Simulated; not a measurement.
# NaAsF₆: short molecular dynamics at 200 K

The calculation used DFT PBE, scalar-relativistic, plane waves, PAW. The runs took a 420 eV cutoff, a shifted (0.5, 0.5, 0.5 steps) 2×2×2 mesh and Fermi–Dirac smearing (0.02 eV). The mesh is coarse. No spin polarisation.

16 atoms, starting at 1.00 times the perfect crystal's volume (space group R-3, the cell as given, not relaxed at this level); Langevin thermostat at 200 K (friction 0.005 fs⁻¹), fixed cell; 50 steps of 2 fs. The run is short and not equilibrated.

First frame:

```
CELL_PARAMETERS angstrom
5.09663 0.00000 0.00000
0.00000 2.94254 -4.70729
0.00000 5.88509 4.70729
ATOMIC_POSITIONS crystal
Na 0.00000 0.00000 0.50000
Na 0.50000 0.50000 0.00000
As 0.00000 0.00000 0.00000
As 0.50000 0.50000 0.50000
F 0.13603 0.99789 0.21210
F 0.63603 0.49789 0.71210
F 0.22094 0.35486 0.56907
F 0.72094 0.85486 0.06907
F 0.64303 0.21883 0.43304
F 0.14303 0.71883 0.93304
F 0.86397 0.00211 0.78790
F 0.36397 0.50211 0.28790
F 0.77906 0.64514 0.43093
F 0.27906 0.14514 0.93093
F 0.35697 0.78117 0.56696
F 0.85697 0.28117 0.06696
```

```yaml
Mean_temperature_over_the_second_half: 135 K
Mean_pressure_over_the_second_half_kinetic_part_included: 2.8 GPa
Mean_potential_energy_above_the_perfect_crystal_as_given_at_volume_ratio_1;_besides_heat_the_difference_comes_from_the_crystal's_own_forces_of_up_to_0.48_eV/Å_and_pressure_of_5.1_GPa;_its_own_run_had_another_smearing_without_effect_beside_its_gap: 11 meV/atom
Mean-square_drift_of_As_from_first_to_last_step_mean_shift_of_all_atoms_removed: 0.02 Å²
Mean-square_drift_of_F_from_first_to_last_step_mean_shift_of_all_atoms_removed: 0.03 Å²
Mean-square_drift_of_Na_from_first_to_last_step_mean_shift_of_all_atoms_removed: 0.03 Å²
```

Pair distribution functions g(r), second half of the run, up to half the cell's height:

```
r (Å) As-F  F-F  F-Na
 1.55   0.0  0.0   0.0
 1.65   0.2  0.0   0.0
 1.75  24.9  0.0   0.0
 1.85   2.1  0.0   0.0
 1.95   0.0  0.0   0.0
 2.05   0.0  0.0   0.0
 2.15   0.0  0.0   0.8
 2.25   0.0  0.0   7.9
 2.35   0.0  0.3   6.8
 2.45   0.0  4.8   0.5
```

Along the run (potential energy from its first value; pressure with the kinetic part):

```tsv
t (fs)	T (K)	ΔE_pot (meV/atom)	P (GPa)
0.0	188	0.0	5.3
4.0	136	3.1	5.8
8.0	116	6.6	5.7
12.0	113	8.4	5.1
16.0	102	8.5	4.0
20.0	114	8.1	2.8
24.0	115	8.9	1.7
28.0	104	10.8	1.0
32.0	92	12.2	0.7
36.0	97	11.9	1.0
40.0	127	9.9	1.7
44.0	145	7.4	2.7
48.0	157	6.1	3.7
52.0	156	6.3	4.6
56.0	150	7.4	5.0
60.0	138	9.3	5.0
64.0	135	11.7	4.5
68.0	119	14.1	3.6
72.0	88	15.3	2.6
76.0	104	14.8	1.7
80.0	110	13.6	1.1
84.0	129	12.1	0.9
88.0	156	11.1	0.9
92.0	157	10.7	1.2
96.0	158	11.3	1.8
100.0	149	13.1	2.6
```

Cost: 1 run of about 3.5 core-minutes (earlier runs that led there not counted), on Intel Xeon 6975P-C (Granite Rapids) (shared hosts).